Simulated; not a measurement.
**SrBi3: what symmetry allows forces and stress to be**

```
CELL_PARAMETERS angstrom
5.05222 0.00000 0.00000
0.00000 5.05222 0.00000
0.00000 0.00000 5.05222
ATOMIC_POSITIONS crystal
Sr 0.00000 0.02969 0.00000
Bi 0.50000 0.50000 0.00000
Bi 0.50000 0.00000 0.50000
Bi 0.00000 0.50000 0.50000
```

These are results of an electronic-structure code, DFT PBE, scalar-relativistic, plane waves, PAW, not measurements.

Settings: cutoff 420 eV, Γ-centred mesh 8×8×8 on the computed 4-atom cell, Gaussian smearing of 0.10 eV; no spin polarisation.

This distorted cell has space group P4mm, with 8 operations.

Task: Without a calculation: in which directions can each atom feel a force?

Result: A force must be left unchanged by every operation that keeps its atom in place, so it lies in the space that those operations leave fixed. Atoms that the group maps onto each other feel forces of one size.
| atom | site symmetry | operations at the site | equivalent to atom | allowed force (Cartesian) |
| --- | --- | --- | --- | --- |
| Sr1 | 4mm | 8 | 1 | along (0.00, 1.00, 0.00) |
| Bi2 | 2mm. | 4 | 2 | along (0.00, 1.00, 0.00) |
| Bi3 | 4mm | 8 | 3 | along (0.00, 1.00, 0.00) |
| Bi4 | 2mm. | 4 | 2 | along (0.00, 1.00, 0.00) |

That leaves 3 independent force components of 12, tied by 1 condition that the forces sum to zero, so 2 remain. A relaxation in this cell that keeps the symmetry moves the atoms in these directions alone.

Task: And the stress tensor?

Result: It must be invariant under the point group, which leaves 2 independent components: yz, xz, xy vanish; xx = zz.

Task: Do the computed values obey this?

Result: Yes. Forces (eV/Å):
```
Sr1  0.000 -0.522  0.000
Bi2  0.000  0.254  0.000
Bi3  0.000  0.015  0.000
Bi4  0.000  0.254  0.000
```

Stress (GPa, compression positive, xx yy zz yz xz xy): 0.85 0.82 0.85 0.00 0.00 0.00. The program imposes the same operations on density, forces and stress, so this confirms the analysis and is no independent test of the calculation.

Spin–orbit coupling is left out, which can shift energies with elements as heavy as these.

Run time: the PBE single point behind this (4 atoms in its input) took 45 s on one thread (processor not recorded). The program was a development build.
